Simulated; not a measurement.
**Relaxed lattice of Al$_{2}$O$_{3}$ against the dispersion correction**

Method: plane-wave DFT with PAW (420 eV, 500 eV for r²SCAN). Each run relaxes cell and atoms to zero pressure from this start:

```
Al O
1.0
     2.39880    1.38495    4.46271
    -2.39880    1.38495    4.46271
     0.00000   -2.76990    4.46271
Al O
4 6
Direct
  0.00000 0.00000 0.00000
  0.50000 0.50000 0.50000
  0.69320 0.69320 0.69320
  0.30680 0.30680 0.30680
  0.39604 0.10797 0.72036
  0.89203 0.27964 0.60396
  0.27964 0.60396 0.89203
  0.72036 0.39604 0.10797
  0.10797 0.72036 0.39604
  0.60396 0.89203 0.27964
```

```
Γ-centred k-mesh : 6×6×6
occupation rule  : Gaussian smearing, 0.02 eV
spin treatment   : unpolarised
```

Lengths are those of the conventional cell, space group R-3.

```csv
dispersion correction,a (Å),c (Å),volume (Å³/atom),gap on mesh (eV)
"PBE, none",4.849,13.570,9.21,5.66
"PBE, D3(BJ)",4.822,13.438,9.02,5.88
"PBE, D3(BJ)+ATM",4.825,13.455,9.04,5.85
"PBE, D4",4.820,13.428,9.01,5.90
"r2SCAN, none",4.802,13.405,8.92,6.90
```

Task: What does r2SCAN, rVV10 give?

Result: It gives:

```csv
dispersion correction,a (Å),c (Å),volume (Å³/atom),gap on mesh (eV)
"r2SCAN, rVV10",4.795,13.362,8.87,6.91
```

This form isn't the usual stable structure of the compound.

Cost: 6 runs of about 9.4 core-minutes in all, on Intel Xeon Processor @ 2.70GHz (shared hosts).